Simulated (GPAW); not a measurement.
## As: relaxation of cell and atoms with PBEsol

The system is As.

```xyz
1
Lattice="2.7037 0.0000 0.0000 0.0000 2.7037 0.0000 0.0000 0.0000 2.7037" Properties=species:S:1:pos:R:3 pbc="T T T"
As    1.3518    1.3518    1.3518
```

This isn't the form of As at room conditions, which is rhombohedral.

- Program: GPAW 26.7.0
- Task: relaxation of cell and atoms
- Functional: PBEsol
- Potentials or basis: PAW data sets generated in the run's folder for this functional
- Cutoff: 600 eV
- Basis: pw
- k mesh: 10 × 10 × 10
- Occupations: fermi-dirac, width 0.05 eV
- Spin: no spin polarisation
- Target pressure: 5 GPa
- Maxiter: 150
- Optimizer: BFGS
- Fmax: 0.02 eV/Å
- Max steps: 60
- Target pressure: 5 GPa
- Convergence: density=1e-05 forces=0.0001

```json
{
  "Relaxed volume": "18.52 Å³/atom",
  "Relaxed cell": "a = 2.646 Å, b = 2.646 Å, c = 2.646 Å, α = 90.00°, β = 90.00°, γ = 90.00°",
  "Space group after relaxing (to 0.05 Å)": "Pm-3m (No. 221)",
  "Energy change on relaxing (the enthalpy is what falls)": "+12.2 meV/atom",
  "Ionic steps": "4",
  "Pressure after relaxing": "5.0 GPa",
  "Band gap on the k mesh": "none (metal or under the smearing width)"
}
```

Step by step:
```
step  energy change (eV)  largest force (eV/Å)  pressure (GPa)  volume (Å³)
   1              0.0000                0.0000           -1.48        19.76
   2              0.0003                0.0000            1.67        19.10
   3              0.0138                0.0000            5.31        18.46
   4              0.0122                0.0000            4.99        18.52
```

Final structure:
```
As
1.0
     2.64552    0.00000    0.00000
     0.00000    2.64552    0.00000
     0.00000    0.00000    2.64552
As
1
Direct
  0.50000 0.50000 0.50000
```

Levels at points of the mesh, in eV from the Fermi level:
```
           k point  band 1  band 2  band 3  band 4  band 5
(0.00, 0.00, 0.00)  -15.56    4.46    4.46    4.46    8.69
(0.50, 0.00, 0.00)  -12.11   -7.46    7.01    7.01   11.64
(0.50, 0.50, 0.00)   -8.48   -4.56   -4.56    2.16    9.41
(0.50, 0.50, 0.50)   -4.39   -1.89   -1.89   -1.89    5.85
```

Wall time 20 s on 1 thread of Arm Neoverse V1 (shared host), peak memory 0.15 GiB.

Caveat: the real-space grid changes only in steps as the cell moves.
